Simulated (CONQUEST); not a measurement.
## SbPd under changes of volume

One of the cells (20.104 Å³/atom); the others are scaled copies at fixed shape and fractional positions:

```
Sb Pd
1.0
     4.07530    0.00000    0.00000
     0.00000    5.59100    0.00000
     0.00000    0.00000    7.05863
Sb Pd
4 4
Direct
  0.00000 0.75000 0.33333
  0.50000 0.75000 0.83333
  0.00000 0.25000 0.66667
  0.50000 0.25000 0.16667
  0.00000 0.50000 0.00000
  0.50000 0.50000 0.50000
  0.00000 0.00000 0.00000
  0.50000 0.00000 0.50000
```

* Program: CONQUEST 1.3
* Functional: PBEsol
* Potentials or basis: PseudoDojo NC PBEsol, DZP, grid of 40 × 60 × 72 points
* k mesh: 7 × 5 × 4
* Occupations: fermi-dirac, width 0.05 eV
* Spin: no spin polarisation

| volume (Å³/atom) | energy over the lowest point (meV/atom) | pressure (GPa) | largest force (eV/Å) |
| --- | --- | --- | --- |
| 18.898 | ? | ? | ? |
| 19.300 | 34.37 | 9.1 | 0.001 |
| 19.702 | 15.53 | 6.0 | 0.006 |
| 20.104 | 4.20 | 3.1 | 0.005 |
| 20.506 | 0.00 | 0.4 | 0.002 |
| 20.908 | 2.05 | -1.9 | 0.010 |
| 21.310 | 9.31 | -3.8 | 0.007 |

What does the run at 18.898 Å³/atom give?

Energy over the lowest point 61.86 meV/atom; pressure 13.0 GPa; largest force 0.005 eV/Å.

Worked out: A Birch-Murnaghan fit of order 3 (a polynomial in V^(-2/3)) to the other rows has its minimum at 20.57 Å³/atom with B0 = V·E''(V) = 123 GPa and B' = 5.1 at fixed shape and positions, which overstates the stiffness. It gives 62.15 meV/atom at 18.898 Å³/atom, against the run's 61.86, and -dE/dV = 13.0 GPa, against 13.0.

Energies are extrapolated to zero smearing.

Caveats: the basis of atomic orbitals isn't converged, which shifts pressures, moduli and gaps.

Time and hardware: 7 timed runs behind this (PBEsol equation of state) took 3.1 to 3.4 min of wall time each (median 3.2 min), on one thread of Intel Xeon Platinum 8259CL (Skylake/Cascade Lake). Launch command: `OMP_NUM_THREADS=1 Conquest`. The hosts were shared with other jobs, which can slow a run.
